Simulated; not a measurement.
Computed with an electronic-structure code, DFT PBE, scalar-relativistic, plane waves, PAW.

Structure of Sr3AsN:

```
Sr As N
1.0
     5.11315    0.00000    0.00000
     0.00000    5.11315    0.00000
     0.00000    0.00000    5.11315
Sr As N
3 1 1
Cartesian
  0.0000 2.5566 2.5566
  2.5566 0.0000 2.5566
  2.5566 2.5566 0.0000
  0.0000 0.0000 0.0000
  2.5566 2.5566 2.5566
```

Cutoff 420 eV; k points 8×8×8 on the computed 5-atom cell (Γ-centred); Gaussian smearing, width 0.02 eV; no spin polarisation.

Levels along Γ–X–M–Γ–R–X | R–M, in eV from a zero inside the gap, sorted by energy at each point. Points in fractions of the primitive reciprocal vectors: Γ (0.000 0.000 0.000), X (0.000 0.500 0.000), M (0.500 0.500 0.000), R (0.500 0.500 0.500).
```tsv
point	k (1/Å, with 2π)	band 22	band 23	band 24	band 25	band 26	band 27	band 28
Γ	0.000	-1.12	-0.22	-0.22	-0.22	0.22	0.28	0.28
-	0.088	-1.14	-0.43	-0.28	-0.28	0.32	0.32	0.57
-	0.175	-1.18	-0.75	-0.39	-0.39	0.45	0.46	1.15
-	0.263	-1.25	-1.11	-0.52	-0.52	0.65	0.67	1.41
-	0.351	-1.32	-1.32	-0.62	-0.62	0.91	0.93	1.53
-	0.439	-1.39	-1.39	-0.69	-0.69	1.20	1.21	1.67
-	0.527	-1.43	-1.43	-0.74	-0.74	1.44	1.47	1.79
X	0.614	-1.45	-1.45	-0.75	-0.75	1.54	1.58	1.84
-	0.702	-1.46	-1.46	-0.83	-0.77	1.59	1.67	1.89
-	0.790	-1.50	-1.50	-1.03	-0.82	1.70	1.92	2.02
-	0.878	-1.55	-1.55	-1.29	-0.88	1.89	2.22	2.28
-	0.966	-1.61	-1.60	-1.52	-0.94	2.14	2.45	2.66
-	1.053	-1.67	-1.66	-1.65	-1.00	2.45	2.55	2.67
-	1.141	-1.71	-1.70	-1.68	-1.03	2.37	2.79	2.85
M	1.229	-1.71	-1.71	-1.69	-1.04	2.30	2.91	2.91
-	1.353	-1.72	-1.67	-1.66	-1.02	2.37	2.68	2.78
-	1.477	-1.69	-1.60	-1.51	-0.95	2.00	2.45	2.47
-	1.601	-1.52	-1.50	-1.26	-0.84	1.48	2.00	2.10
-	1.725	-1.37	-1.23	-0.94	-0.69	1.01	1.51	1.73
-	1.849	-1.24	-0.88	-0.61	-0.52	0.63	1.07	1.07
-	1.974	-1.15	-0.53	-0.34	-0.32	0.37	0.53	0.62
Γ	2.098	-1.12	-0.22	-0.22	-0.22	0.22	0.28	0.28
-	2.250	-1.29	-0.59	-0.38	-0.38	0.55	0.55	0.68
-	2.402	-1.59	-0.92	-0.72	-0.72	1.04	1.04	1.19
-	2.554	-1.86	-1.23	-1.13	-1.13	1.56	1.56	1.72
-	2.706	-2.09	-1.53	-1.47	-1.47	2.06	2.06	2.11
-	2.858	-2.35	-1.71	-1.63	-1.63	2.18	2.26	2.26
-	3.010	-2.56	-1.71	-1.66	-1.66	2.04	2.04	2.04
R	3.162	-2.64	-1.66	-1.66	-1.66	1.92	1.92	1.92
-	3.286	-2.55	-1.69	-1.68	-1.65	2.00	2.00	2.02
-	3.410	-2.31	-1.73	-1.69	-1.64	2.19	2.20	2.21
-	3.534	-1.96	-1.71	-1.61	-1.58	2.28	2.38	2.54
-	3.659	-1.64	-1.56	-1.54	-1.33	2.26	2.29	2.36
-	3.783	-1.55	-1.51	-1.15	-1.05	1.90	2.05	2.15
-	3.907	-1.48	-1.47	-0.86	-0.83	1.64	1.74	1.93
X	4.031	-1.45	-1.45	-0.75	-0.75	1.54	1.58	1.84
R	4.031	-2.64	-1.66	-1.66	-1.66	1.92	1.92	1.92
-	4.119	-2.57	-1.67	-1.67	-1.66	1.95	1.97	1.97
-	4.206	-2.38	-1.70	-1.70	-1.66	2.01	2.12	2.12
-	4.294	-2.08	-1.72	-1.72	-1.67	2.11	2.33	2.33
-	4.382	-1.74	-1.73	-1.73	-1.68	2.21	2.55	2.55
-	4.470	-1.73	-1.73	-1.69	-1.40	2.28	2.74	2.74
-	4.558	-1.72	-1.72	-1.69	-1.14	2.30	2.87	2.87
M	4.645	-1.71	-1.71	-1.69	-1.04	2.30	2.91	2.91
```

Cost: 1 run of about 0.83 core-minutes, on Arm Neoverse V2 (shared hosts).